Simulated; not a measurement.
Runs of the program on NbRu. It takes space group Pm-3m (No. 221, cubic). The conventional cell has a = 3.184 Å, b = 3.184 Å, c = 3.184 Å, α = 90.00°, β = 90.00°, γ = 90.00°. Ru (site symmetry m-3m) has 8 Nb at 2.76 Å as nearest neighbours. Nb (site symmetry m-3m) has 8 Ru at 2.76 Å as nearest neighbours.

```tsv
task	level	spin	cell	cutoff (eV)	points for each segment of the path	gap on the mesh (eV)	pressure (GPa)	relaxed volume (Å³/atom)
relaxation of cell and atoms	HSE06	off	relaxed	420	-	none	0.0	15.50
relaxation of cell and atoms	HSE03	off	relaxed	420	-	none	0.0	15.54
single point	PBEsol0	off	as given	420	-	none	(a)	-
relaxation of cell and atoms	PBEsol0	off	relaxed	420	-	none	0.0	15.28
single point	HSE06	SOC, no magnetisation	as given	420	-	none	(b)	-
relaxation of cell and atoms	HSEsol	off	relaxed	420	-	none	0.0	15.21
band structure	HSEsol	off	as given	420	4	none	-14.4	-
single point	r2SCANh	off	as given	500	-	none	-7.8	-
band structure	HSE03	off	as given	420	4	none	-9.0	-
band structure	HSE06	off	as given	420	4	none	-9.7	-
single point	HF	off	as given	420	-	none	1.2	-
```

Alike in all rows: potentials or basis built-in PAW; k mesh 4 × 4 × 4; smearing fermi-dirac 0.05 eV; the mesh is coarse, so values aren't converged.

Problem. Estimate the missing entries.

Solution. (a) -14.5; (b) -9.4.

Caveats: all runs use coarse meshes; the PAW data sets come from PBE, with cores solved anew for the run's functional, which leaves a small shift of forces and pressure; the thresholds are loose for stress (some runs); the plane-wave basis is chosen anew once the cell has moved, so the energies of steps on either side of that aren't comparable (some runs).

A k mesh can miss the band edges, and rows without SOC leave out spin-orbit coupling on Nb, Ru.

A gap of «none» marks a metal or a gap under the smearing width.

Cost: 11 timed runs behind this (inputs of 2 atoms) took 9.8 to 59 s of wall time each (median 32 s), on 2 threads of various AMD EPYC and Arm Neoverse processors, plus one NVIDIA H100 GPU for 5 of the runs. For example: r2SCANh single point, 9.8 s on one NVIDIA H100 GPU, with 2 threads; HSE03 band structure, 27 s on one NVIDIA H100 GPU, with 2 threads; HSEsol band structure, 43 s on 2 threads; HSE06 single point with spin-orbit coupling, 59 s on one NVIDIA H100 GPU, with 2 threads. Each time covers all that its run computed. The hosts were shared, so the times are rough. The program was a development build.
